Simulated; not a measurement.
Bands of LiMoO2

```
Li Mo O
1.0
     1.38464    0.79942    5.34983
    -1.38464    0.79942    5.34983
     0.00000   -1.59884    5.34983
Li Mo O
1 1 2
Direct
  0.50000 0.50000 0.50000
  0.00000 0.00000 0.00000
  0.24639 0.24639 0.24639
  0.75361 0.75361 0.75361
```

Atom numbers follow the list: Li1, Mo2, O3, O4.

The cell is the one relaxed in the Materials Project (mp-19338), not relaxed further here; entries there can be hypothetical.

Spin polarisation is left out, and whether a magnetic state lies lower isn't shown here.

Theory: DFT, r2SCAN, all-electron LAPW, scalar-relativistic.

Sampling and basis: a Γ-centred 15×15×15 k mesh, Fermi–Dirac smearing of 0.05 eV, basis error target 1 meV/atom, no spin polarisation.

Points in fractions of the reciprocal vectors of this cell: Γ (0, 0, 0), T (0.5, 0.5, 0.5), H2 (0.818, 0.182, 0.5), H0 (0.5, -0.182, 0.182), L (0.5, 0, 0), S0 (0.341, -0.341, 0), S2 (0.659, 0, 0.341), F (0.5, 0, 0.5). The path joins them by straight lines in the order Γ–T–H2–H0–L–Γ–S0–S2–F; legs that retrace an earlier one aren't tabulated. Energies are in eV from the Fermi level.

(1) List the levels at F between -14 and 4.5 eV.

(2) List the levels at Γ between -14 and 4.5 eV.

(3) List the levels at S2 between -14 and 4.5 eV.

(4) What is the band gap?

Results:

(1) -8.35, -6.71, -6.63, -5.47, -4.88, -3.95, -3.20, 2.82, 2.90, 4.19.

(2) -8.38, -5.27 (×2), -4.19, -3.05 (×2), -1.85, -0.52 (×2), 3.08 (×2).

(3) -7.08, -7.06, -6.76, -6.07, -5.66, -4.83, -0.10, 0.18, 1.71, 4.07, 4.14.

(4) none: with an odd electron count and no spin polarisation the bands can't all be full, a metal in this set-up (spin order or a larger cell could open a gap).

The run behind this (4 atoms in its input) took 3.3 min of wall time on one thread of Arm Neoverse V2. The command was `dft run input.yaml --threads 1 --pin off --max-ram 4096MiB --backend cpu --events-out ev --progress --plain --runs-dir out`. The host was shared with other jobs. The program was a development build.
